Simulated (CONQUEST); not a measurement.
**Au under changes of volume**

One of the cells (16.855 Å³/atom); the others are scaled copies at fixed shape and fractional positions:

```xyz
2
Lattice="2.8779 0.0000 0.0000 0.0000 2.8779 0.0000 0.0000 0.0000 4.0700" Properties=species:S:1:pos:R:3 pbc="T T T"
Au    0.0000    0.0000    0.0000
Au    1.4390    1.4390    2.0350
```

| Item | Value |
| --- | --- |
| Program | CONQUEST 1.3 |
| Functional | PBEsol |
| Potentials or basis | PseudoDojo NC PBEsol, DZP, grid of 32 × 32 × 40 points |
| k mesh | 9 × 9 × 7 |
| Occupations | fermi-dirac, width 0.05 eV |
| Spin | no spin polarisation |

```tsv
volume (Å³/atom)	energy over the lowest point (meV/atom)	pressure (GPa)
15.843	?	?
16.181	26.08	11.2
16.518	8.74	5.9
16.855	0.00	2.6
17.529	3.73	-4.2
17.866	15.61	-6.8
```

**Question.** What does the run at 15.843 Å³/atom give?

**Answer.** Energy over the lowest point 55.33 meV/atom; pressure 16.4 GPa.

Worked out: A Birch-Murnaghan fit of order 3 (a polynomial in V^(-2/3)) to the other rows has its minimum at 17.09 Å³/atom with B0 = V·E''(V) = 171 GPa and B' = 3.3. It gives 52.21 meV/atom at 15.843 Å³/atom, against the run's 55.33, and -dE/dV = 14.6 GPa, against 16.4.

Energies are extrapolated to zero smearing.

Caveats: the basis of atomic orbitals isn't converged, which shifts pressures, moduli and gaps; the run breaks the cell's symmetry a little.

Run times: 6 timed runs behind this (PBEsol equation of state) needed 40 to 60 s of wall time each (median 54 s), on one thread of Intel Xeon Platinum 8375C (Ice Lake). Launch command: `OMP_NUM_THREADS=1 Conquest`. The hosts were shared with other jobs, which can slow a run.
